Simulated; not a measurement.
# Zr2Ni: do energies and stresses tell the same story?

These are results of an electronic-structure code, DFT PBE, scalar-relativistic, plane waves, PAW, not measurements.

Cutoff 420 eV; k points 10×10×10 on the computed 6-atom cell (Γ-centred); Gaussian smearing, width 0.10 eV; no spin polarisation.

Relaxed cell: I4/mcm, a = 6.500 Å, b = 6.500 Å, c = 5.240 Å, α = 90.00°, β = 90.00°, γ = 90.00°, 6 atoms in the primitive cell. Whether it is the stable form of this composition wasn't checked.

Energies at zero smearing and pressures from the stress tensor, at volumes with shape and atoms relaxed:
| V (Å³/atom) | E − E(first) (meV/atom) | P (GPa) |
| --- | --- | --- |
| 16.237 | 0.00 | 19.39 |
| 16.790 | -56.38 | 13.43 |
| 17.344 | -93.62 | 8.28 |
| 17.897 | -114.28 | 3.84 |
| 18.451 | -120.61 | -0.01 |
| 19.004 | -114.58 | -3.33 |
| 19.558 | -97.96 | -6.16 |
| 20.296 | -61.90 | -9.36 |

**Question.** Check P = −dE/dV between neighbouring volumes, and get the bulk modulus from the pressures alone.

**Answer.** With 1 eV/Å³ = 160.2 GPa:
```
middle V (Å³/atom)  −ΔE/ΔV (GPa) mean P (GPa)
            16.513        16.320        16.413
            17.067        10.778        10.855
            17.621         5.981         6.057
            18.174         1.832         1.916
            18.728        -1.745        -1.668
            19.281        -4.810        -4.748
            19.927        -7.829        -7.762
```

The two differ by 0.09 GPa at most. The mean of two end pressures misses the average over a step by about ΔV² P″/12, up to 0.07 GPa here; with that taken off 0.04 GPa remains. The stress is the derivative of the free energy, not of the energy at zero smearing, and with free energies 0.01 GPa remains. Around V = 18.451 Å³/atom, the two neighbours give B = −V ΔP/ΔV = 18.451 × 7.17 / 1.107 = 119.5 GPa, against B0 = 118.6 GPa from the Birch–Murnaghan fit of the energies.

Spin polarisation was left out, and a magnetic state may lie lower.

A ferromagnetic start lost its moments in a first run, so spin was left out; other magnetic orders weren't tried.

Wall times with 6 atoms in the input, where recorded: PBE single point, 1.8 min; PBE fixed-volume relaxation (7 runs), 72 s to 2.1 min each; PBE cell relaxation, 1.9 min. They ran on one thread (processor not recorded). Launch command: `dft run input.yaml --threads 1 --pin off --max-ram 2560MiB --backend cpu --events-out ev --progress --plain --runs-dir out`. The times give a sense of scale, and aren't a controlled comparison. The program was a development build.
